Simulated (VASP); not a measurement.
# Cu3Sn (Fm-3m) in VASP: notebook

Aim: see how the results for Cu3Sn move with the level of theory and the settings. Levels: PBE, BLYP. Tasks: single point, relaxation of the atoms.

Everything below comes from runs of VASP 6.6.1. Logs are shortened: lines on timing, memory, paths and dates and some standing lists are left out, and cuts for length are marked.

### 1 The structure

The structure is cubic, space group Fm-3m (No. 225). The conventional cell has a = 6.166 Å, b = 6.166 Å, c = 6.166 Å, α = 90.00°, β = 90.00°, γ = 90.00°. Sn (site symmetry m-3m) has 8 Cu at 2.67 Å as nearest neighbours. Around Cu (site symmetry -43m) lie 4 Sn at 2.67 Å and 4 Cu at 2.67 Å. Around Cu (site symmetry m-3m) lie 8 Cu at 2.67 Å.

The cell comes from a database or a generator and needn't be the stable form of this composition.

### 2 Single point, PBE

Contents of INCAR:

```
PREC = Accurate
ENCUT = 500
EDIFF = 1E-6
ISMEAR = 0
SIGMA = 0.1
LREAL = F
LASPH = T
NELM = 100
ALGO = Normal
ISIF = 2
LWAVE = F
LCHARG = F
GGA = PE
NBANDS = 26
```

Contents of KPOINTS:

```
Automatic mesh
0
Gamma
  8 8 8
```

Contents of POSCAR:

```
Cu3Sn
1.0
    0.0000000000      3.0830250000      3.0830250000
    3.0830250000      0.0000000000      3.0830250000
    3.0830250000      3.0830250000      0.0000000000
Sn Cu
1 3
Cartesian
    0.0000000000      0.0000000000      0.0000000000
    1.5415125000      1.5415125000      1.5415125000
    4.6245375000      4.6245375000      4.6245375000
    3.0830250000      3.0830250000      3.0830250000
```

Potentials or basis: VASP PAW PBE potentials, release 64 (Sn, Cu).

Launch:

```
cat potpaw_PBE.64/Sn/POTCAR potpaw_PBE.64/Cu/POTCAR > POTCAR
mpirun -np 1 vasp_std > vasp.out
```

OUTCAR:

```text
PREC = Accurate
   ENCUT = 500
   EDIFF = 1E-6
   ISMEAR = 0
   LREAL = F
   LASPH = T
   NELM = 100
   ISIF = 2
   GGA = PE

 ion  position               nearest neighbor table
   1  0.000  0.000  0.000-   3 2.67   2 2.67   3 2.67   2 2.67   3 2.67   3 2.67   2 2.67   2 2.67
                             4 3.08   4 3.08   4 3.08   4 3.08   4 3.08   4 3.08
   2  0.250  0.250  0.250-   1 2.67   1 2.67   4 2.67   4 2.67   1 2.67   1 2.67   4 2.67   4 2.67

   3  0.750  0.750  0.750-   4 2.67   1 2.67   4 2.67   1 2.67   4 2.67   4 2.67   1 2.67   1 2.67

   4  0.500  0.500  0.500-   2 2.67   2 2.67   3 2.67   3 2.67   2 2.67   2 2.67   3 2.67   3 2.67
                             1 3.08   1 3.08   1 3.08   1 3.08   1 3.08   1 3.08

  LATTYP: Found a face centered cubic cell.
 ALAT       =     6.1660500000

  Lattice vectors:

 A1 = (   0.0000000000,   3.0830250000,   3.0830250000)
 A2 = (   3.0830250000,   0.0000000000,   3.0830250000)
 A3 = (   3.0830250000,   3.0830250000,   0.0000000000)

Analysis of symmetry for initial positions (statically):
=====================================================================
 Subroutine PRICEL returns:
 Original cell was already a primitive cell.

 Routine SETGRP: Setting up the symmetry group for a
 face centered cubic supercell.

 Subroutine GETGRP returns: Found 48 space group operations
 (whereof 48 operations were pure point group operations)
 out of a pool of 48 trial point group operations.

The static configuration has the point symmetry O_h .

Analysis of symmetry for dynamics (positions and initial velocities):
=====================================================================
 Subroutine PRICEL returns:
 Original cell was already a primitive cell.

 Routine SETGRP: Setting up the symmetry group for a
 face centered cubic supercell.

 Subroutine GETGRP returns: Found 48 space group operations
 (whereof 48 operations were pure point group operations)
 out of a pool of 48 trial point group operations.

The dynamic configuration has the point symmetry O_h .

 Subroutine INISYM returns: Found 48 space group operations
 (whereof 48 operations are pure point group operations),
 and found     1 'primitive' translations

----------------------------------------------------------------------------------------

                                     Primitive cell

  volume of cell :      58.6086

  direct lattice vectors                    reciprocal lattice vectors
     0.000000000  3.083025000  3.083025000    -0.162178380  0.162178380  0.162178380
     3.083025000  0.000000000  3.083025000     0.162178380 -0.162178380  0.162178380
     3.083025000  3.083025000  0.000000000     0.162178380  0.162178380 -0.162178380

  length of vectors
     4.360055768  4.360055768  4.360055768     0.280901194  0.280901194  0.280901194

  position of ions in fractional coordinates (direct lattice)
     0.000000000  0.000000000  0.000000000
     0.250000000  0.250000000  0.250000000
     0.750000000  0.750000000  0.750000000
     0.500000000  0.500000000  0.500000000

  ion indices of the primitive-cell ions
   primitive index   ion index
                 1           1
                 2           2
                 3           3
                 4           4

----------------------------------------------------------------------------------------

 KPOINTS: Automatic mesh

Automatic generation of k-mesh.
 Grid dimensions read from file:
 generate k-points for:    8    8    8

 Generating k-lattice:

  Cartesian coordinates                     Fractional coordinates (reciprocal lattice)
    -0.020272298  0.020272298  0.020272298     0.125000000  0.000000000  0.000000000
     0.020272298 -0.020272298  0.020272298     0.000000000  0.125000000  0.000000000
     0.020272298  0.020272298 -0.020272298     0.000000000  0.000000000  0.125000000

  Length of vectors
     0.035112649  0.035112649  0.035112649

  Shift w.r.t. Gamma in fractional coordinates (k-lattice)
     0.000000000  0.000000000  0.000000000

 Subroutine IBZKPT returns following result:
 ===========================================

 Found     29 irreducible k-points:

 Following reciprocal coordinates:
            Coordinates               Weight
  0.000000  0.000000  0.000000      1.000000
  0.125000  0.000000  0.000000      8.000000
  0.250000  0.000000  0.000000      8.000000
  0.375000  0.000000  0.000000      8.000000
  0.500000  0.000000  0.000000      4.000000
  0.125000  0.125000  0.000000      6.000000
[... 16 lines left out ...]
  0.500000  0.250000  0.125000     48.000000
 -0.375000  0.250000  0.125000     24.000000
 [... further k-points ...]
   k-points           NKPTS =     29   k-points in BZ     NKDIM =     29   number of bands    NBANDS=     26
   number of dos      NEDOS =    301   number of ions     NIONS =      4
   total plane-waves  NPLWV =  32768
   dimension x,y,z NGX =    32 NGY =   32 NGZ =   32
   dimension x,y,z NGXF=    64 NGYF=   64 NGZF=   64
[... 67 lines left out ...]
 Fermi energy:         7.7627951707

 k-point     1 :       0.0000    0.0000    0.0000
  band No.  band energies     occupation
      1      -3.5331      2.00000
      2       3.1552      2.00000
      3       3.1552      2.00000
      4       3.1552      2.00000
      5       3.4448      2.00000
      6       3.4448      2.00000
[... 18 lines left out ...]
     25      12.8340      0.00000
     26      12.8340      0.00000

 k-point     2 :       0.1250    0.0000    0.0000
  band No.  band energies     occupation
      1      -3.3494      2.00000
      2       2.9883      2.00000
      3       3.1415      2.00000
      4       3.1415      2.00000
      5       3.5251      2.00000
      6       3.5251      2.00000
[... 18 lines left out ...]
     25      12.7657      0.00000
     26      12.7657      0.00000

 k-point     3 :       0.2500    0.0000    0.0000
  band No.  band energies     occupation
      1      -2.8135      2.00000
      2       2.3867      2.00000
      3       3.1483      2.00000
      4       3.1483      2.00000
      5       3.6858      2.00000
      6       3.6858      2.00000
[... 18 lines left out ...]
     25      13.7813      0.00000
     26      13.7813      0.00000

 k-point     4 :       0.3750    0.0000    0.0000
  band No.  band energies     occupation
      1      -2.0056      2.00000
      2       1.2763      2.00000
      3       3.1879      2.00000
      4       3.1879      2.00000
      5       3.8090      2.00000
      6       3.8176      2.00000
[... 18 lines left out ...]
     25      15.5226      0.00000
     26      15.5226      0.00000

 k-point     5 :       0.5000    0.0000    0.0000
  band No.  band energies     occupation
      1      -1.4097      2.00000
      2       0.5063      2.00000
      3       3.2127      2.00000
      4       3.2127      2.00000
      5       3.7715      2.00000
      6       3.8594      2.00000
[... 18 lines left out ...]
     25      17.5400      0.00000
     26      17.5472      0.00000

 k-point     6 :       0.1250    0.1250    0.0000
  band No.  band energies     occupation
      1      -3.2883      2.00000
      2       2.8408      2.00000
      3       3.2269      2.00000
      4       3.2269      2.00000
      5       3.4958      2.00000
      6       3.5440      2.00000
[... 427 lines left out ...]
 k-point    21 :       0.5000    0.5000    0.0000
  band No.  band energies     occupation
      1      -0.7525      2.00000
      2       1.0589      2.00000
      3       2.9540      2.00000
      4       3.1994      2.00000
      5       3.8854      2.00000
      6       3.9413      2.00000
[... 18 lines left out ...]
     25      17.9094      0.00000
     26      18.3964      0.00000

 k-point    22 :       0.3750    0.2500    0.1250
  band No.  band energies     occupation
      1      -2.3562      2.00000
      2       2.1262      2.00000
      3       3.2239      2.00000
      4       3.2286      2.00000
      5       3.6045      2.00000
      6       3.7835      2.00000
[... 18 lines left out ...]
     25      14.7492      0.00000
     26      17.0765      0.00000

 k-point    23 :       0.5000    0.2500    0.1250
  band No.  band energies     occupation
      1      -1.6037      2.00000
      2       1.5238      2.00000
      3       2.8033      2.00000
      4       3.2823      2.00000
      5       3.5558      2.00000
      6       3.8545      2.00000
[... 18 lines left out ...]
     25      15.7964      0.00000
     26      16.8798      0.00000

 k-point    24 :      -0.3750    0.2500    0.1250
  band No.  band energies     occupation
      1      -1.0901      2.00000
      2       0.9870      2.00000
      3       2.6623      2.00000
      4       3.3181      2.00000
      5       3.5028      2.00000
      6       3.8825      2.00000
[... 18 lines left out ...]
     25      14.6039      0.00000
     26      17.7470      0.00000

 [... further k-points ...]

------------------------ aborting loop because EDIFF is reached ----------------------------------------

  FORCE on cell =-STRESS in cart. coord.  units (eV):
  Direction    XX          YY          ZZ          XY          YZ          ZX
  --------------------------------------------------------------------------------------
  -------------------------------------------------------------------------------------
  Total        0.1019952      0.1019952      0.1019952     -0.0000000     -0.0000000      0.0000000
  in kB        2.7882349      2.7882349      2.7882349     -0.0000000     -0.0000000      0.0000000
  external PRESSURE =       2.7882349 kB  Pullay stress =       0.0000000 kB

 VOLUME and BASIS-vectors are now :
 -----------------------------------------------------------------------------
  energy-cutoff  :      500.00
  volume of cell :       58.61
      direct lattice vectors                 reciprocal lattice vectors
     0.000000000  3.083025000  3.083025000    -0.162178380  0.162178380  0.162178380
     3.083025000  0.000000000  3.083025000     0.162178380 -0.162178380  0.162178380
     3.083025000  3.083025000  0.000000000     0.162178380  0.162178380 -0.162178380

 POSITION                                       TOTAL-FORCE (eV/Angst)
 -----------------------------------------------------------------------------------
      0.00000      0.00000      0.00000         0.000000      0.000000     -0.000000
      1.54151      1.54151      1.54151        -0.000000     -0.000000     -0.000000
      4.62454      4.62454      4.62454         0.000000      0.000000      0.000000
      3.08303      3.08303      3.08303         0.000000      0.000000     -0.000000
 -----------------------------------------------------------------------------------
    total drift:                               -0.000000     -0.000000      0.000000

  FREE ENERGIE OF THE ION-ELECTRON SYSTEM (eV)
  ---------------------------------------------------
  free  energy   TOTEN  =       -14.7725746733 eV

  energy  without entropy=      -14.7653928127  energy(sigma->0) =      -14.76898374
```

It took 33 s on 1 thread of Intel Xeon Platinum 8375C at 2.90GHz (Ice Lake), shared host; peak memory 0.19 GiB.

What came out:

```
Free energy            : -14.7726 eV
Pressure               : 0.3 GPa
Band gap on the k mesh : none (metal or under the smearing width)
```

Levels at points of the mesh, in eV from the Fermi level:
```tsv
k point	band 16	band 17	band 18	band 19	band 20	band 21	band 22	band 23
(0.00, 0.00, 0.00)	-2.61	1.38	2.17	2.17	2.17	3.33	3.33	3.33
(0.50, 0.00, 0.00)	-2.61	-2.45	1.22	1.22	1.27	2.24	2.24	3.47
(0.50, 0.50, 0.00)	-2.58	-2.56	-2.50	-2.50	0.35	1.14	9.34	9.34
```

### 3 Single point, PBE

Contents of run.py:

```python
from ase import Atoms
from ase.calculators.vasp import Vasp
from ase.dft.bandgap import bandgap

atoms = Atoms(
    ['Sn', 'Cu', 'Cu', 'Cu'],
    cell=[[0.0, 3.083025, 3.083025], [3.083025, 0.0, 3.083025], [3.083025, 3.083025, 0.0]],
    scaled_positions=[[0.0, 0.0, 0.0], [0.25, 0.25, 0.25], [0.75, 0.75, 0.75], [0.5, 0.5, 0.5]],
    pbc=True,
)
calc = Vasp(
    directory='calc',
    xc='pbe',
    pp='PBE',
    setups='minimal',
    prec='Accurate',
    encut=500,
    ediff=1e-06,
    ismear=0,
    sigma=0.1,
    lreal=False,
    lasph=True,
    nelm=100,
    algo='Normal',
    isif=2,
    lwave=False,
    lcharg=False,
    kpts=[8, 8, 8],
    gamma=True,
)
atoms.calc = calc

print('energy (eV):', atoms.get_potential_energy())
print('free energy (eV):', atoms.get_potential_energy(force_consistent=True))
print('forces (eV/A):')
print(atoms.get_forces())
print('stress (eV/A^3, Voigt):', atoms.get_stress())
print('Fermi level (eV):', calc.get_fermi_level())
gap, top, bottom = bandgap(calc)
print('band gap (eV):', gap, 'from (spin, k, band)', top, 'to', bottom)
```

Potentials or basis: VASP PAW PBE potentials, release 64 (Sn, Cu).

Launch:

```
python run.py
```

Wall time 41 s (1 thread of Intel Xeon Platinum 8375C at 2.90GHz (Ice Lake), shared host); peak memory 0.19 GiB.

Results (log left out):

```
Free energy            : -14.7726 eV
Pressure               : 0.4 GPa
Band gap on the k mesh : none (metal or under the smearing width)
```

Levels at points of the mesh, in eV from the Fermi level:
```
           k point  band 15  band 16  band 17  band 18  band 19  band 20  band 21  band 22
(0.00, 0.00, 0.00)    -2.61    -2.61     1.38     2.17     2.17     2.17     3.33     3.33
(0.50, 0.00, 0.00)    -2.61    -2.61    -2.45     1.22     1.22     1.27     2.24     2.24
(0.50, 0.50, 0.00)    -2.80    -2.58    -2.56    -2.51    -2.51     0.35     1.14     9.34
```

### 4 Relaxation of the atoms, BLYP (atoms moved at random, drawn with an rms of 0.15 Å)

Contents of INCAR:

```
SYSTEM = Cu3Sn
AGGAC    = 1.0          
AGGAX    = 1.0          
ALDAC    = 0.0          
ALDAX    = 1.0          
ALGO     = Normal         ! electronic algorithm
AMIX     = 0.8          
EDIFF    = 1E-7           ! SCF threshold, eV
EDIFFG   = -0.01          ! ionic threshold
ENCUT    = 550            ! plane-wave cutoff, eV
GGA      = B5             ! functional
IBRION   = 2              ! ionic algorithm
ISIF     = 2              ! what is computed and relaxed
ISMEAR   = 1              ! smearing method
LASPH    = .TRUE.         ! aspherical terms in the spheres
LCHARG   = .FALSE.        ! write CHGCAR
LREAL    = .FALSE.        ! projectors in reciprocal space
LWAVE    = .FALSE.        ! write WAVECAR
NELM     = 100            ! most SCF steps
NSW      = 40             ! ionic steps
PREC     = Accurate       ! precision mode
SIGMA    = 0.2            ! smearing width, eV
```

Contents of Cu3Sn.cif:

```cif
data_Cu3Sn
_cell_length_a 4.36005577
_cell_length_b 4.36005577
_cell_length_c 4.36005577
_cell_angle_alpha 60.00000000
_cell_angle_beta 60.00000000
_cell_angle_gamma 60.00000000
_space_group_name_H-M_alt 'P1'
_space_group_name_Hall 'P 1'
_space_group_IT_number 1
loop_
_space_group_symop_operation_xyz
'x,y,z'
loop_
_atom_site_label
_atom_site_type_symbol
_atom_site_symmetry_multiplicity
_atom_site_Wyckoff_symbol
_atom_site_fract_x
_atom_site_fract_y
_atom_site_fract_z
_atom_site_occupancy
Sn1 Sn 1 a 0.0103500000 0.9851790000 0.9799160000 1
Cu1 Cu 1 a 0.2165730000 0.3041570000 0.2570400000 1
Cu2 Cu 1 a 0.7355360000 0.7947790000 0.7367350000 1
Cu3 Cu 1 a 0.5373620000 0.4645700000 0.5084700000 1
```

Contents of KPOINTS:

```
k-points
0
G
  6 6 6
  0 0 0
```

Contents of POSCAR:

```
Sn Cu
 1.0000000000000000
     4.3600557699999998    0.0000000000000000    0.0000000000000000
     2.1800278850000003    3.7759190587369211    0.0000000000000000
     2.1800278850000003    1.2586396862456406    3.5599706288592032
 Sn  Cu 
   1   3
Cartesian
  4.3290884738935755  4.9533173291544639  3.4884721787491952
  2.1676954672545552  1.4719929581008251  0.9150548504419695
  6.5457212071106099  3.9283050828300534  2.6227549612525851
  4.4641826218991394  2.3941592383827324  1.8101382656560390
```

Potentials or basis: VASP PAW PBE potentials, release 64 (Sn_d_GW, Cu_GW).

Launch:

```
ase convert -i cif -o vasp Cu3Sn.cif POSCAR
cat potpaw_PBE.64/Sn_d_GW/POTCAR potpaw_PBE.64/Cu_GW/POTCAR > POTCAR
mpirun -np 1 vasp_std > vasp.out
```

Run time: 47 min. Hardware: 1 thread of Intel Xeon Platinum 8375C at 2.90GHz (Ice Lake), shared host; peak memory 0.39 GiB.

The run converged. Its results:

```yaml
Free_energy: -11.5054 eV
Energy_gained_by_relaxing: 88.0 meV/atom
Ionic_steps: 14
Pressure_after_relaxing: 6.8 GPa
Largest_force_after_relaxing: 0.008 eV/Å
Band_gap_on_the_k_mesh: none (metal or under the smearing width)
```

Forces in eV/Å, atoms in the order of the input:
```
Sn  -0.002 -0.001 -0.008
Cu  -0.001  0.001  0.008
Cu   0.000  0.002  0.001
Cu   0.003 -0.002 -0.001
```

Step by step:
| step | energy change (eV) | largest force (eV/Å) | pressure (GPa) |
| --- | --- | --- | --- |
| 1 | 0.0000 | 1.7144 | 11.12 |
| 2 | -0.2399 | 0.7606 | 8.36 |
| 3 | -0.3200 | 0.4170 | 7.27 |
| 4 | -0.3215 | 0.3337 | 7.30 |
| 5 | -0.3339 | 0.2341 | 7.08 |
| 6 | -0.3435 | 0.1713 | 6.88 |
| 7 | -0.3437 | 0.1971 | 6.89 |
| 8 | -0.3496 | 0.0846 | 6.83 |
| 9 | -0.3516 | 0.0481 | 6.79 |
| 10 | -0.3516 | 0.0480 | 6.79 |
| 11 | -0.3519 | 0.0213 | 6.77 |
| 12 | -0.3520 | 0.0211 | 6.76 |
| 13 | -0.3521 | 0.0102 | 6.76 |
| 14 | -0.3521 | 0.0081 | 6.76 |

Final structure:
```cif
data_structure
_symmetry_space_group_name_H-M 'P 1'
_symmetry_Int_Tables_number 1
_cell_length_a 4.3601
_cell_length_b 4.3601
_cell_length_c 4.3601
_cell_angle_alpha 60.000
_cell_angle_beta 60.000
_cell_angle_gamma 60.000
_cell_volume 58.61
loop_
_atom_site_label
_atom_site_type_symbol
_atom_site_fract_x
_atom_site_fract_y
_atom_site_fract_z
_atom_site_occupancy
Sn1 Sn 0.00000 0.01205 0.99577 1
Cu1 Cu 0.25015 0.26215 0.24521 1
Cu2 Cu 0.75007 0.76208 0.74561 1
Cu3 Cu 0.49959 0.51241 0.49556 1
```

Levels at points of the mesh, in eV from the Fermi level:
```
           k point  band 20  band 21  band 22  band 23  band 24  band 25  band 26  band 27  band 28
(0.00, 0.00, 0.00)    -2.52    -2.52     1.31     2.35     2.35     2.35     3.66     3.66     3.66
(0.50, 0.00, 0.00)    -2.52    -2.52    -2.34     1.33     1.40     1.41     2.54     2.55     3.53
(0.00, 0.50, 0.00)    -2.52    -2.52    -2.34     1.33     1.40     1.41     2.54     2.55     3.53
(0.00, 0.00, 0.50)    -2.52    -2.52    -2.34     1.33     1.41     1.41     2.54     2.55     3.53
(0.50, 0.50, 0.50)    -2.52    -2.52    -2.34     1.33     1.40     1.41     2.54     2.55     3.53
(0.50, 0.50, 0.00)    -2.61    -2.50    -2.46    -2.40    -2.40     0.46     1.27     9.46     9.46
(0.00, 0.50, 0.50)    -2.61    -2.50    -2.46    -2.40    -2.40     0.46     1.27     9.46     9.46
(0.50, 0.00, 0.50)    -2.61    -2.50    -2.46    -2.40    -2.40     0.46     1.27     9.46     9.46
```

Caveat: the PAW data sets were made with another functional, which shifts forces and pressure a little.
